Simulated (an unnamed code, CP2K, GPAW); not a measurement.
**CdSe: 3 runs at one level of theory**

```
Cd Se
1.0
     4.34202    0.00000    0.00000
     2.17101    3.76030    0.00000
     2.17101    1.25343    3.54524
Cd Se
1 1
Direct
  0.00000 0.00000 0.00000
  0.25000 0.25000 0.25000
```

The cell is a database's computed one, not the measured one.

Alike in all runs: task single point; functional PBE; k mesh 8 × 8 × 8; occupations gaussian, width 0.1 eV; no spin polarisation; no spin-orbit coupling. Pressure is positive in compression and, in plane waves, holds the error of the finite cutoff.

```
                                                      program and potentials  plane-wave cutoff (eV)         notes  band gap (eV)  pressure (GPa)
CP2K, POTENTIAL_UZH Cd GTH-PBE-q12, Se GTH-PBE-q6; TZVP-MOLOPT-PBE-GTH basis                       -  atomic basis           0.55            1.78
                                  GPAW, GPAW PAW data sets (gpaw-data 1.2.1)                     600             -           0.54            1.07
                             unnamed, all-electron LAPW, scalar-relativistic                       -             -           0.55            1.30
```

The band gap spans 0.54 (GPAW, GPAW PAW data sets (gpaw-data 1.2.1)) to 0.55 eV (unnamed code, all-electron LAPW, scalar-relativistic), with all-electron results at 0.55. The pressure spans 1.07 (GPAW, GPAW PAW data sets (gpaw-data 1.2.1)) to 1.78 GPa (CP2K, POTENTIAL_UZH Cd GTH-PBE-q12, Se GTH-PBE-q6; TZVP-MOLOPT-PBE-GTH basis), with all-electron results at 1.30. Spin-orbit coupling, left out here, moves the band edges of heavy atoms. Rows in atomic bases carry the error of their basis and grid, which can be large.

The functional is the same throughout but for its coding, so the spread measures potentials, basis and numerics; runs on potential files found faulty are left out.

The three runs agree almost exactly on the gap of zinc-blende CdSe, yet all place it far below the measured one. Since the all-electron result is just as low, the shortfall belongs to the functional rather than to the potentials. Semilocal exchange-correlation lacks the derivative discontinuity that contributes to the true gap. It also sets the Cd d states too shallow, which strengthens their repulsion with the Se p states and pushes the valence band maximum up towards the conduction band minimum of mainly s character.

The pressure is positive in every run, so the cell is smaller than the one PBE itself would prefer, in line with the functional's usual underbinding of such semiconductors. Relaxing the volume would therefore probably narrow the gap further, because the antibonding s-like conduction edge falls as the bonds lengthen. The pressure separates the runs more clearly than the gap does, so agreement on the band edges doesn't guarantee equal agreement on the equilibrium volume. The preference between zinc blende and wurtzite remains untested.

Wall-clock times with 2 atoms in the input: PBE single point in the unnamed code, 16 s on one thread of Intel Xeon at 2.7 GHz. The hosts were shared with other jobs. The unnamed code was a development build.
